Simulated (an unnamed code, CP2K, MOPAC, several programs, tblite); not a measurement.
What each method gives for Cs2SiAs2 (Ibam)

Cs2SiAs2 (started from an entry of an open crystallographic database), relaxed with r2SCAN in the unnamed code, was computed with several methods. The symmetry is Ibam (No. 72, orthorhombic); conventional cell a = 7.674 Å, b = 14.603 Å, c = 6.452 Å, 36.15 Å³ an atom. Cs has 6 As at 3.60–4.02 Å and 2 Si at 3.70 Å; Si has 4 As at 2.39 Å and 4 Cs at 3.70 Å; As has 2 Si at 2.39 Å and 6 Cs at 3.60–4.02 Å. Calculated for a static, non-magnetic cell.

```cif
data_structure
_symmetry_space_group_name_H-M 'Ibam'
_symmetry_Int_Tables_number 72
_cell_length_a 7.6738
_cell_length_b 14.6031
_cell_length_c 6.4521
_cell_angle_alpha 90.000
_cell_angle_beta 90.000
_cell_angle_gamma 90.000
_cell_volume 723.04
loop_
_atom_site_label
_atom_site_type_symbol
_atom_site_symmetry_multiplicity
_atom_site_Wyckoff_symbol
_atom_site_fract_x
_atom_site_fract_y
_atom_site_fract_z
_atom_site_occupancy
Cs1 Cs 8 j 0.83337 0.85412 0.50000 1
Si1 Si 4 b 0.50000 0.00000 0.25000 1
As1 As 8 j 0.84676 0.59030 0.50000 1
```

Gaps and times are for a single point on this cell; volume and bulk modulus come from each method's own relaxation or energy curve at fixed shape, which is too stiff where a cell has free coordinates or axes. Times are rough, from shared hosts (Arm Neoverse V2), and each method has its own mesh and cell size. A dagger marks a closed or tiny gap in a crystal that DFT finds insulating: a failure of the method or a wrong SCF state. A double dagger marks a value from a curve with shape and coordinates held. PM6 (MOPAC) and PM7 (MOPAC): levels, charges or heat of formation failed a check of plausibility, so no values are given. PM6 (MOPAC), PM7 (MOPAC), GFN2-xTB (tblite) treat a cluster of cells at its zone centre, which samples few k points: where these miss a band edge, the gap comes out too large for that reason alone. Gaps from k meshes are read at a limited set of points (mesh, symmetry points, PBE's band edges), so each method's own least gap may be somewhat smaller. xTB and the PM methods were fitted mostly to molecules, and can miss a solid's gap by electronvolts. Minimal bases can be far off for gaps. d marks a direct gap, i an indirect one (no mark: not told apart), a dash a value that wasn't computed or didn't pass its checks.

| method | kind | gap (eV) | own volume (Å³/atom) | bulk modulus (GPa) | atoms computed | processor time |
| --- | --- | --- | --- | --- | --- | --- |
| light PBE (260 eV, its own mesh) | light plane-wave | 1.10 i | – | – | 10 | 7.7 s |
| GFN2-xTB (tblite) | tight binding | 0.06† | – | – | 80 | – |
| PM6 (MOPAC) | semi-empirical | – | – | – | 80 | – |
| PM7 (MOPAC) | semi-empirical | – | – | – | 80 | – |
| PBE/SZV (CP2K) | small basis | 0.45 i | – | – | 10 | – |
| PBE/DZVP (CP2K) | small basis | 1.10 i | 37.32‡ | 29‡ | 10 | – |
| PBE | semilocal | 1.10 i | 37.28 | 29‡ | 10 | 95 s |
| r2SCAN | semilocal | 1.44 i | 36.15 | 32‡ | 10 | 3.3 min |

Against r2SCAN (1.44 eV) and with closed or daggered gaps left aside, the nearest gap at the points sampled is that of PBE (-0.34 eV) and the farthest that of PBE/SZV (CP2K) (-1.00 eV). r2SCAN is only a yardstick of convenience: semilocal gaps usually lie below measured ones, which GLLB-SC and hybrids aim to mend.

Volumes against r2SCAN's: PBE +3.1 %.

Runs without a result: GFN1-xTB (tblite) (single point), GLLB-SC (GPAW) (single point, out of time).

Spin-orbit coupling is left out.
